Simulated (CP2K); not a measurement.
# MoSe2 (R3m) in CP2K: equation of state, part 2 of 2

CP2K 2026.2. The steps go on from the part before.

### 5 Single point, PBE, 20.96 Å³/atom (volume scaled by 0.96)

The input, mose2_eos.inp:

```
&GLOBAL
  PROJECT mose2_eos
  RUN_TYPE ENERGY_FORCE
  PRINT_LEVEL LOW
&END GLOBAL
&FORCE_EVAL
  METHOD QS
  STRESS_TENSOR ANALYTICAL
  &DFT
    BASIS_SET_FILE_NAME BASIS_MOLOPT_UZH
    POTENTIAL_FILE_NAME POTENTIAL_UZH
    WFN_RESTART_FILE_NAME previous-RESTART.kp
    &MGRID
      CUTOFF 450
      REL_CUTOFF 60
      NGRIDS 5
    &END MGRID
    &QS
      METHOD GPW
      EPS_DEFAULT 1.0E-10
    &END QS
    &KPOINTS
      SCHEME MONKHORST-PACK 9 9 9
      GAMMA_CENTERED T
      SYMMETRY T
      SYMMETRY_BACKEND SPGLIB
    &END KPOINTS
    &SCF
      SCF_GUESS RESTART
      EPS_SCF 1.0E-6
      MAX_SCF 100
      ADDED_MOS 15
      CHOLESKY OFF
      EPS_EIGVAL 1.0E-7
      &DIAGONALIZATION ON
        ALGORITHM STANDARD
      &END DIAGONALIZATION
      &MIXING ON
        METHOD BROYDEN_MIXING
        ALPHA 0.4
        BETA 1.5
        NBUFFER 8
      &END MIXING
      &SMEAR ON
        METHOD FERMI_DIRAC
        ELECTRONIC_TEMPERATURE [K] 580.226
      &END SMEAR
    &END SCF
    &XC
      &XC_FUNCTIONAL
        &GGA_X_PBE
        &END GGA_X_PBE
        &GGA_C_PBE
        &END GGA_C_PBE
      &END XC_FUNCTIONAL
    &END XC
    &PRINT
      &KPOINTS ON
      &END KPOINTS
      &MULLIKEN ON
      &END MULLIKEN
      &MO ON
        ENERGIES T
        OCCUPATION_NUMBERS T
        &EACH
          QS_SCF 0
        &END EACH
        ADD_LAST NUMERIC
      &END MO
    &END PRINT
  &END DFT
  &SUBSYS
    &CELL
      A 7.0263143348 0.0000000000 0.0000000000
      B 6.2629440647 3.1850627581 0.0000000000
      C 6.2629440647 1.5010521503 2.8091755401
      PERIODIC XYZ
    &END CELL
    &COORD
      SCALED
      Mo  0.6667599600 0.6667599600 0.6667599600
      Se  0.2530624500 0.2530624500 0.2530624500
      Se  0.4138445900 0.4138445900 0.4138445900
    &END COORD
    &KIND Mo
      BASIS_SET TZVP-MOLOPT-PBE-GTH-q14
      POTENTIAL GTH-PBE-q14
    &END KIND
    &KIND Se
      BASIS_SET TZVP-MOLOPT-PBE-GTH-q6
      POTENTIAL GTH-PBE-q6
    &END KIND
    &PRINT
      &ATOMIC_COORDINATES ON
      &END ATOMIC_COORDINATES
      &CELL ON
      &END CELL
      &SYMMETRY ON
      &END SYMMETRY
    &END PRINT
  &END SUBSYS
  &PRINT
    &FORCES ON
    &END FORCES
    &STRESS_TENSOR ON
    &END STRESS_TENSOR
  &END PRINT
&END FORCE_EVAL
```

Launch:

```
OMP_NUM_THREADS=1 cp2k.psmp -i mose2_eos.inp -o mose2_eos.out
```

The run converged. Its results:

```yaml
Free_energy: -2360.5097 eV
Pressure: 8.4 GPa
Largest_force: 1.110 eV/Å
Band_gap_on_the_k_mesh: 1.22 eV, indirect (least direct gap 1.52 eV)
Mulliken_charges: Mo -0.57; Se +0.28 e
```

Caveat: Mulliken charges move with the basis; an odd mesh through Γ misses points on the zone boundary, where band edges often lie; the basis of atomic orbitals isn't converged, which shifts pressures, moduli and gaps; forces of over 1 eV/Å show positions far from the minimum, so gaps and moduli don't describe the material at rest.

### 6 Single point, PBE, 22.70 Å³/atom (volume scaled by 1.04)

mose2_eos.inp, as its differences from that of step 5:

```diff
@@ -73,5 +73,5 @@
     &CELL
-      A 7.0263143348 0.0000000000 0.0000000000
-      B 6.2629440647 3.1850627581 0.0000000000
-      C 6.2629440647 1.5010521503 2.8091755401
+      A 7.2163060474 0.0000000000 0.0000000000
+      B 6.4322942264 3.2711869335 0.0000000000
+      C 6.4322942264 1.5416406374 2.8851357159
       PERIODIC XYZ
```

Potentials or basis: POTENTIAL_UZH Mo GTH-PBE-q14, Se GTH-PBE-q6; TZVP-MOLOPT-PBE-GTH basis.

Launch:

```
OMP_NUM_THREADS=1 cp2k.psmp -i mose2_eos.inp -o mose2_eos.out
```

The run converged. Its results:

```
Free energy            : -2360.6116 eV
Pressure               : -1.5 GPa
Largest force          : 0.181 eV/Å
Band gap on the k mesh : 1.15 eV, indirect (least direct gap 1.36 eV)
Mulliken charges       : Mo -0.52; Se +0.26 e
```

Caveat: Mulliken charges move with the basis; an odd mesh through Γ misses points on the zone boundary, where band edges often lie; the basis of atomic orbitals isn't converged, which shifts pressures, moduli and gaps.

### 7 Single point, PBE, 20.52 Å³/atom (volume scaled by 0.94)

mose2_eos.inp, as its differences from that of step 6:

```diff
@@ -73,5 +73,5 @@
     &CELL
-      A 7.2163060474 0.0000000000 0.0000000000
-      B 6.4322942264 3.2711869335 0.0000000000
-      C 6.4322942264 1.5416406374 2.8851357159
+      A 6.9771776619 0.0000000000 0.0000000000
+      B 6.2191458201 3.1627888632 0.0000000000
+      C 6.2191458201 1.4905549387 2.7895303132
       PERIODIC XYZ
```

Launch:

```
OMP_NUM_THREADS=1 cp2k.psmp -i mose2_eos.inp -o mose2_eos.out
```

Results (log left out):

```yaml
Free_energy: -2360.4279 eV
Pressure: 11.6 GPa
Largest_force: 1.497 eV/Å
Band_gap_on_the_k_mesh: 1.23 eV, indirect (least direct gap 1.57 eV)
Mulliken_charges: Mo -0.58; Se +0.29 e
```

Caveat: Mulliken charges move with the basis; an odd mesh through Γ misses points on the zone boundary, where band edges often lie; the basis of atomic orbitals isn't converged, which shifts pressures, moduli and gaps; forces of over 1 eV/Å show positions far from the minimum, so gaps and moduli don't describe the material at rest.

### 8 Single point, PBE, 23.14 Å³/atom (volume scaled by 1.06)

mose2_eos.inp, as its differences from that of step 7:

```diff
@@ -73,5 +73,5 @@
     &CELL
-      A 6.9771776619 0.0000000000 0.0000000000
-      B 6.2191458201 3.1627888632 0.0000000000
-      C 6.2191458201 1.4905549387 2.7895303132
+      A 7.2622710195 0.0000000000 0.0000000000
+      B 6.4732653580 3.2920230808 0.0000000000
+      C 6.4732653580 1.5514602693 2.9035128719
       PERIODIC XYZ
```

Launch:

```
OMP_NUM_THREADS=1 cp2k.psmp -i mose2_eos.inp -o mose2_eos.out
```

The run converged. Its results:

- Free energy: -2360.5917 eV
- Pressure: -3.4 GPa
- Largest force: 0.441 eV/Å
- Band gap on the k mesh: 1.13 eV, indirect (least direct gap 1.32 eV)
- Mulliken charges: Mo -0.51; Se +0.26, +0.25 e

Caveat: Mulliken charges move with the basis; an odd mesh through Γ misses points on the zone boundary, where band edges often lie; the basis of atomic orbitals isn't converged, which shifts pressures, moduli and gaps.

### 9 Equation of state, PBE

Potentials or basis: POTENTIAL_UZH Mo GTH-PBE-q14, Se GTH-PBE-q6; TZVP-MOLOPT-PBE-GTH basis.

No new run: the results of the series are fitted here.

Results:

| Item | Value |
| --- | --- |
| Equilibrium volume | 22.39 Å³/atom |
| Bulk modulus at fixed shape and positions | 110 GPa |
| Pressure derivative of the bulk modulus | 4.5 |

Energy against volume, from the lowest point:
```
volume (Å³/atom)  energy (meV/atom)
          20.519              62.46
          20.956              35.21
          21.392              16.27
          21.829               4.78
          22.265               0.00
          22.702               1.24
          23.139               7.88
```

Caveat: the cell was scaled at fixed shape and fractional positions, which overstates the stiffness of a crystal with free parameters, most of all of layers and chains; the basis of atomic orbitals isn't converged, which shifts pressures, moduli and gaps.
